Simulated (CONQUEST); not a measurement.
The system is TiB2.

```
Ti B
1.0
     3.02920    0.00000    0.00000
     0.00000    3.22840    0.00000
     0.00000    0.00000    5.24673
Ti B
2 4
Direct
  0.00000 0.00000 0.00000
  0.50000 0.00000 0.50000
  0.00000 0.50000 0.33333
  0.50000 0.50000 0.83333
  0.00000 0.50000 0.66667
  0.50000 0.50000 0.16667
```

```yaml
Program: CONQUEST 1.3
Task: single point
Functional: PBE
Potentials_or_basis: PseudoDojo NC PBE, DZP, grid cutoff 150 Ha
k_mesh: 9 × 8 × 5
Occupations: fermi-dirac, width 0.05 eV
Spin: no spin polarisation
```

On this cell: pressure 2.1 GPa; largest force 0.016 eV/Å; band gap on the k mesh none (metal or under the smearing width).

The same run follows on a disturbed copy (atoms moved at random, drawn with an rms of 0.05 Å):

```xyz
6
Lattice="3.0292 0.0000 0.0000 0.0000 3.2284 0.0000 0.0000 0.0000 5.2467" Properties=species:S:1:pos:R:3 pbc="T T T"
Ti    1.4776    3.1791    2.6145
Ti    2.9922    3.1791    5.2379
B     1.4700    1.6230    4.3453
B     2.9846    1.6230    1.7220
B     0.0023    1.5951    3.4930
B     1.5169    1.5951    0.8696
```

Question: What does the disturbed cell give?

Answer: The energy (extrapolated to zero smearing) moves by +13.9 meV/atom; pressure 2.7 GPa; largest force 1.004 eV/Å; band gap on the k mesh none (metal or under the smearing width).

Forces on the atoms (eV/Å):
```
Ti   0.218  0.633 -0.106
Ti   0.218  0.633 -0.106
B    0.709 -0.476  0.467
B    0.709 -0.476  0.467
B   -0.924 -0.158 -0.360
B   -0.924 -0.158 -0.360
```

Stress tensor (GPa, compression positive):
```
 3.69  0.21  1.36
 0.21  1.71 -0.07
 1.36 -0.07  2.67
```

Caveats: the box holds several primitive cells, so bands are folded and the points are those of the box's own zone; the basis of atomic orbitals isn't converged, which shifts pressures, moduli and gaps.

Run times: two timed runs behind this (PBE single point) took 3 min of wall time each, on one thread of Intel Xeon 6975P-C (Granite Rapids). Launch command: `OMP_NUM_THREADS=1 Conquest`. The hosts were shared with other jobs, which can slow a run.
